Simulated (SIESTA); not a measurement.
# NbIr in SIESTA: convergence with real-space mesh cutoff

Input of the first run (real-space mesh cutoff 100 Ry); the others differ in this setting and in those tied to it:

The input NbIr.fdf:

```
SystemName                      NbIr
SystemLabel                     NbIr
NumberOfSpecies                 2
NumberOfAtoms                   2
%block ChemicalSpeciesLabel
  1  77 Ir
  2  41 Nb
%endblock ChemicalSpeciesLabel

LatticeConstant                 1.0 Ang
%block LatticeVectors
     2.8503474350     0.0000000000     0.0000000000
     0.0000000000     2.8503474350     0.0000000000
     0.0000000000     0.0000000000     3.8610000000
%endblock LatticeVectors
AtomicCoordinatesFormat         Fractional
%block AtomicCoordinatesAndAtomicSpecies
     0.0021120000    -0.0029840000    -0.0010830000  1  Ir
     0.5003660000     0.5111450000     0.4920300000  2  Nb
%endblock AtomicCoordinatesAndAtomicSpecies

%block kgrid.MonkhorstPack
    7   0   0  0.0
    0   7   0  0.0
    0   0   5  0.0
%endblock kgrid.MonkhorstPack
XC.Functional                   GGA
XC.Authors                      PBE
PAO.BasisSize                   DZP
PAO.EnergyShift                 0.003 Ry
Mesh.Cutoff                     100 Ry
OccupationFunction              FD
ElectronicTemperature           0.05 eV
MaxSCFIterations                120
SCF.MustConverge                false
SCF.Mixer.Method                Pulay
SCF.Mixer.Weight                0.25
SCF.Mixer.History               8
SCF.DM.Tolerance                5.0e-05
SCF.H.Tolerance                 1.0e-03 eV
WriteForces                     true
Charge.Mulliken                 end
%block PAO.Basis
  Ir 5
  n=5 0 2
    2.793 0.000
  n=6 0 2
    6.789 0.000
  n=5 1 2
    3.326 0.000
  n=6 1 1
    6.789
  n=5 2 2
    5.613 0.000
  Nb 5
  n=4 0 2
    3.366 0.000
  n=5 0 2
    9.205 0.000
  n=4 1 2
    3.905 0.000
  n=5 1 1
    9.205
  n=4 2 2
    7.356 0.000
%endblock PAO.Basis
```

Potentials or basis: PseudoDojo 0.4 standard (PBE files), DZP (energy shift 0.003 Ry; two zetas on semicore shells).

Launch:

```sh
$ siesta < NbIr.fdf > NbIr.out 2>&1
```

The cell isn't the ideal one: atoms moved at random, drawn with an rms of 0.05 Å.

Hardware: 1 thread of Arm Neoverse V2, with other jobs on the host.

The values tried are 100 Ry, 150 Ry, 200 Ry, 300 Ry, 400 Ry, 500 Ry, 700 Ry, 900 Ry, 1200 Ry, loosest first. From which on does the energy stay within 1 meV/atom of the tightest run that finished?

From 200 Ry on.

```
real-space mesh cutoff  energy less the tightest run, at zero smearing (meV/atom)  pressure (GPa)  largest force (eV/Å)  SCF cycles  CPU time (s)  peak memory (GiB)
                100 Ry                                                     -11.36           10.06                 0.426          12            17               0.17
                150 Ry                                                      -2.23            9.76                 0.422          12            21               0.18
                200 Ry                                                      -0.77            9.72                 0.428          12            26               0.19
                300 Ry                                                      -0.48            9.69                 0.427          12            30               0.21
                400 Ry                                                      -0.24            9.71                 0.428          12            37               0.23
                500 Ry                                                      -0.12            9.77                 0.427          12            45               0.26
                700 Ry                                                       0.00            9.76                 0.425          12            65               0.32
                900 Ry                                                       0.01            9.74                 0.425          12            85               0.39
               1200 Ry                                                       0.00            9.75                 0.427          12           120               0.52
```

Against the tightest run, the pressure stays within 0.1 GPa from 150 Ry on; the largest force stays within 0.005 eV/Å from 100 Ry on. Values are those asked for, which the program may round to a finer grid. The tightest run that finished is the yardstick and may itself not be fully converged.

Caveat, for the tightest run too: short orbitals over semicore shells can move pressures by several GPa; the valence orbitals were made in a potential fitted to the semicore shell under them, which widens gaps by tenths of an eV or more; the basis of atomic orbitals isn't converged, which shifts pressures, moduli and gaps. Spin-orbit coupling is left out, which matters for the levels of Ir.
